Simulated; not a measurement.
**Al24BN24: course of a relaxation**

Computed with an electronic-structure code, DFT PBE, scalar-relativistic, plane waves, PAW. (420 eV cutoff, 2×2×2 k-mesh, shifted by half a step, Gaussian smearing of 0.01 eV, no spin polarisation)

What was changed: B interstitial, charge +3, atoms relaxed at the host's cell.

In a supercell of 49 atoms the defect feels its periodic images.

Spin polarisation was left out.

Command:

```bash
dft run input.yaml --threads 4 --pin off --max-ram 6144MiB --backend cpu --events-out ev --progress --plain --runs-dir out
```

Input:

```yaml
crystal:
  lattice:
    - [3.1302084199, -5.4216800216, 5.0180433219]
    - [3.1302084199, 5.4216800216, 5.0180433219]
    - [-6.2604168399, 0.0, 5.0180433219]
  atoms:
    - { symbol: Al, position: [0.6641269002, 0.3331194314, 0.5035895399] }
    - { symbol: Al, position: [0.997362587, 0.6649706411, 0.8256653426] }
    - { symbol: Al, position: [0.3331194314, 0.5035895399, 0.6641269002] }
    - { symbol: Al, position: [0.8343782038, 0.4986929108, 0.1656265348] }
    - { symbol: Al, position: [0.1752439545, 0.3562692717, 0.9932777385] }
    - { symbol: Al, position: [0.5035895399, 0.6641269002, 0.3331194314] }
    - { symbol: Al, position: [0.8256653426, 0.997362587, 0.6649706411] }
    - { symbol: Al, position: [0.1656265348, 0.8343782038, 0.4986929108] }
    - { symbol: Al, position: [0.4986929108, 0.1656265348, 0.8343782038] }
    - { symbol: Al, position: [0.6649706411, 0.8256653426, 0.997362587] }
    - { symbol: Al, position: [0.9932777385, 0.1752439545, 0.3562692717] }
    - { symbol: Al, position: [0.3562692717, 0.9932777385, 0.1752439545] }
    - { symbol: Al, position: [0.6647156877, 0.4964721773, 0.8315196864] }
    - { symbol: Al, position: [0.9929501144, 0.8289446883, 0.1527600488] }
    - { symbol: Al, position: [0.3341190643, 0.6681676573, 0.9972902761] }
    - { symbol: Al, position: [0.8315196864, 0.6647156877, 0.4964721773] }
    - { symbol: Al, position: [0.1687148593, 0.5031391874, 0.3332135105] }
    - { symbol: Al, position: [0.4964721773, 0.8315196864, 0.6647156877] }
    - { symbol: Al, position: [0.8289446883, 0.1527600488, 0.9929501144] }
    - { symbol: Al, position: [0.1527600488, 0.9929501144, 0.8289446883] }
    - { symbol: Al, position: [0.5031391874, 0.3332135105, 0.1687148593] }
    - { symbol: Al, position: [0.6681676573, 0.9972902761, 0.3341190643] }
    - { symbol: Al, position: [0.9972902761, 0.3341190643, 0.6681676573] }
    - { symbol: Al, position: [0.3332135105, 0.1687148593, 0.5031391874] }
    - { symbol: "N", position: [0.7931328687, 0.4604326388, 0.626409071] }
    - { symbol: "N", position: [0.1262488896, 0.7855981035, 0.9536662154] }
    - { symbol: "N", position: [0.4604326388, 0.626409071, 0.7931328687] }
    - { symbol: "N", position: [0.9623846979, 0.6255018739, 0.2895677944] }
    - { symbol: "N", position: [0.298600969, 0.4634523038, 0.1287391261] }
    - { symbol: "N", position: [0.626409071, 0.7931328687, 0.4604326388] }
    - { symbol: "N", position: [0.9536662154, 0.1262488896, 0.7855981035] }
    - { symbol: "N", position: [0.2895677944, 0.9623846979, 0.6255018739] }
    - { symbol: "N", position: [0.6255018739, 0.2895677944, 0.9623846979] }
    - { symbol: "N", position: [0.7855981035, 0.9536662154, 0.1262488896] }
    - { symbol: "N", position: [0.1287391261, 0.298600969, 0.4634523038] }
    - { symbol: "N", position: [0.4634523038, 0.1287391261, 0.298600969] }
    - { symbol: "N", position: [0.4571689464, 0.2942048463, 0.6321771862] }
    - { symbol: "N", position: [0.7957605379, 0.6199131638, 0.9589251301] }
    - { symbol: "N", position: [0.1268997107, 0.4616532679, 0.7890399719] }
    - { symbol: "N", position: [0.6321771862, 0.4571689464, 0.2942048463] }
    - { symbol: "N", position: [0.9802750404, 0.2691692208, 0.1245886342] }
    - { symbol: "N", position: [0.2942048463, 0.6321771862, 0.4571689464] }
    - { symbol: "N", position: [0.6199131638, 0.9589251301, 0.7957605379] }
    - { symbol: "N", position: [0.9589251301, 0.7957605379, 0.6199131638] }
    - { symbol: "N", position: [0.2691692208, 0.1245886342, 0.9802750404] }
    - { symbol: "N", position: [0.4616532679, 0.7890399719, 0.1268997107] }
    - { symbol: "N", position: [0.7890399719, 0.1268997107, 0.4616532679] }
    - { symbol: "N", position: [0.1245886342, 0.9802750404, 0.2691692208] }
    - { symbol: B, position: [0.1016042222, 0.1016042222, 0.1016042222] }
  host:
    lattice:
      - [3.1302084199, 0.0, 0.0]
      - [-1.56510421, 2.7108400108, 0.0]
      - [0.0, 0.0, 5.0180433219]
    atoms:
      - { symbol: Al, position: [0.6666666667, 0.3333333333, 0.4992342259] }
      - { symbol: Al, position: [0.3333333333, 0.6666666667, 0.9992342259] }
      - { symbol: "N", position: [0.6666666667, 0.3333333333, 0.8807657741] }
      - { symbol: "N", position: [0.3333333333, 0.6666666667, 0.3807657741] }
total_charge: 3
basis:
  ecutwfc: 420
  xc_grid: 2
kpoints:
  mp_grid: { grid: [2, 2, 2], shift: [0.5, 0.5, 0.5] }
hamiltonian:
  xc: pbe
scf:
  occupations: { method: gaussian, width: 0.01 }
output:
  forces: true
  stress: false
  eigenvalues: true
  charged_corrections:
    defect_position: [0.06944444, 0.06944444, 0.06944444]
    epsilon: [[8.2944, 0.0, 0.0], [0.0, 8.2944, 0.0], [0.0, 0.0, 9.8365]]
  write_density: true
  write_potential: true
  elf: true
  volumetric_format: npy
relax:
  adjacent_minimum: "off"
  f_tol: 0.025
  max_steps: 45
```

F is the free energy.

Steps:

```csv
step,F − F(1) (eV),largest force component (eV/Å)
1,0.0000,2.886
2,-0.5911,1.621
3,-0.8206,0.437
4,-0.8233,0.626
5,-0.8464,0.063
6,-0.8465,0.057
7,-0.8472,0.008
```

Relaxed structure:

```xyz
49
Lattice="3.1302 -5.4217 5.0180 3.1302 5.4217 5.0180 -6.2604 0.0000 5.0180" Properties=species:S:1:pos:R:3 pbc="T T T"
Al   -0.0377   -1.7866    7.5319
Al    0.0382   -1.7937   12.4913
Al   -1.5283    0.9260    7.5319
Al    3.1246   -1.7819    7.5205
Al   -4.5128    1.0096    7.6468
Al    1.5661    0.8606    7.5319
Al    1.5343    0.9300   12.4913
Al   -0.0192    3.5969    7.5205
Al   -3.1055   -1.8151    7.5205
Al   -1.5725    0.8638   12.4913
Al    1.3821   -4.4130    7.6468
Al    3.1308    3.4034    7.6468
Al   -1.5663   -0.8980   10.0020
Al    4.7103   -0.9155    9.8681
Al   -3.1006    1.8133   10.0358
Al    1.5608   -0.9075   10.0020
Al    0.0100    1.7995    5.0357
Al    0.0055    1.8055   10.0020
Al   -3.1480   -3.6215    9.8681
Al   -1.5623    4.5370    9.8681
Al    1.5534   -0.9084    5.0357
Al    3.1207    1.7785   10.0358
Al   -0.0201   -3.5919   10.0358
Al   -1.5634   -0.8911    5.0357
N    -0.0077   -1.8042    9.4325
N    -3.1125    3.6026    9.3833
N    -1.5586    0.9087    9.4325
N     3.1380   -1.8409    9.4120
N     1.5829    0.9045    4.4567
N     1.5663    0.8955    9.4325
N    -1.5637   -4.4968    9.3833
N     0.0252    3.6381    9.4120
N    -3.1633   -1.7972    9.4120
N     4.6762    0.8941    9.3833
N    -1.5747    0.9186    4.4567
N    -0.0082   -1.8230    4.4567
N    -1.6044   -0.8739    6.9317
N    -1.5712   -0.9583   11.9223
N    -3.0740    1.8327    6.9111
N     1.5590   -0.9525    6.9317
N     3.1279   -3.9178    6.8732
N     0.0454    1.8264    6.9317
N    -0.0443    1.8399   11.9223
N     1.6155   -0.8816   11.9223
N    -4.9568   -0.7500    6.8732
N     3.1242    1.7458    6.9111
N    -0.0502   -3.5785    6.9111
N     1.8289    4.6677    6.8732
B     0.0000    0.0000    1.7443
```

The run converged. The run took 64 s on 4 threads of Arm Neoverse V1, with other jobs on the host, peak memory 1 GiB.